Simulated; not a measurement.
# Forms of TiGe2: one energy to predict

All numbers below come from DFT PBE, scalar-relativistic, plane waves, PAW. Settings: cutoff 420 eV, Γ-centred meshes spaced at most about 0.3 Å⁻¹, and about 0.25 Å⁻¹ or finer for metals (2π included), Gaussian smearing. Cells run with spin keep no moment; the others have no spin polarisation.

Temperature and zero-point effects are left out. Rows are sorted by volume; energies count from the lowest form computed. Coordination counts Ge atoms around Ti (those within 1.25 times the shortest such distance or 1.15 times the sum of covalent radii; a plus sign parts nearer from farther groups). The table shows 7 of 12 forms computed.

| row | form | source | atoms | coordination | V (Å³/atom) | gap on mesh (eV) | ΔE (meV/atom) |
| --- | --- | --- | --- | --- | --- | --- | --- |
| 1 | Fddd | COD | 6 | Ti 10 | 16.2 | 0 | 0 |
| 2 | MoSi2 (C11b) type, I4/mmm | invented | 3 | Ti 10 | 16.4 | 0 | 164 |
| 3 | Ni2In type, P6_3/mmc | invented | 6 | Ti 5+6 | 17.2 | 0 | 379 |
| 4 | 2H molybdenite type, P6_3/mmc | invented | 6 | Ti 6 | 17.7 | 0 | 483 |
| 5 | P4/mmm | invented | 3 | Ti 8 | 19.4 | 0 | 199 |
| 6 | fluorite type, Fm-3m | invented | 3 | Ti 8 | 19.7 | 0 | 492 |
| 7 | P4_2/mnm | invented | 6 | Ti 6 | 21.9 | 0 | ? |

The cell of row 7:

```cif
data_structure
_symmetry_space_group_name_H-M 'P4_2/mnm'
_symmetry_Int_Tables_number 136
_cell_length_a 6.8919
_cell_length_b 6.8919
_cell_length_c 2.7673
_cell_angle_alpha 90.000
_cell_angle_beta 90.000
_cell_angle_gamma 90.000
_cell_volume 131.44
loop_
_atom_site_label
_atom_site_type_symbol
_atom_site_symmetry_multiplicity
_atom_site_Wyckoff_symbol
_atom_site_fract_x
_atom_site_fract_y
_atom_site_fract_z
_atom_site_occupancy
Ti1 Ti 2 a 0.00000 0.00000 0.00000 1
Ge1 Ge 4 f 0.26612 0.26612 0.00000 1
```

Q: Estimate the missing energy, and say where the row ranks.

A: 0.54 eV/atom, which puts it above row 6, the highest in the table. Counting Ge atoms around Ti, row 7 has Ti 6 and the lowest form (row 1) has Ti 10.

The lowest form is a structure that the Crystallography Open Database (COD) lists.

Cells relaxed within their symmetry can be saddle points. Some types were kept out of the candidates beforehand, so the set may lack a known form.
